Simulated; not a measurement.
# Strain response of CaPd

Method: DFT PBE, scalar-relativistic, plane waves, PAW. Run with 420 eV cutoff, 12×12×12 k-mesh, Gaussian smearing of 0.10 eV, no spin polarisation.

Reference structure (relaxed):

```
CELL_PARAMETERS angstrom
3.53766 0.00000 0.00000
0.00000 3.53766 0.00000
0.00000 0.00000 3.53766
ATOMIC_POSITIONS crystal
Ca 0.00000 0.00000 0.00000
Pd 0.50000 0.50000 0.50000
```

Deformation: biaxial strain in the a-b plane, with the length and tilt of c and the atoms relaxed, all within the symmetry that the strain leaves. Energies are extrapolated to zero smearing.

| strain (%) | ΔE (meV/atom) | a (Å) | b (Å) | c (Å) |
| --- | --- | --- | --- | --- |
| -4.5 | 24.7 | 3.378 | 3.378 | 3.721 |
| -3.0 | 11.3 | 3.432 | 3.432 | 3.645 |
| -1.5 | 2.5 | 3.485 | 3.485 | 3.587 |
| +0.0 | 0.0 | 3.538 | 3.538 | 3.538 |
| +1.5 | 2.5 | 3.591 | 3.591 | 3.487 |
| +3.0 | 10.8 | 3.644 | 3.644 | 3.420 |
| +4.5 | 19.2 | 3.697 | 3.697 | 3.328 |

Q: What stiffness (1/V) d²E/dε² at zero strain does a cubic fit over all points give?

A: A cubic fit gives (1/V) d²E/dε² = 157 GPa at zero strain (twice the biaxial modulus).

Q: How does the free axis c answer a small strain?

A: Between the innermost points its strain is -0.94 times the applied one.

Wall time of the runs with 2 atoms in the input, where recorded: PBE single point, 3.4 s; PBE cell relaxation (6 runs), 13 to 29 s each. They ran on one thread (processor not recorded). This isn't a like-for-like benchmark. The program was a development build.
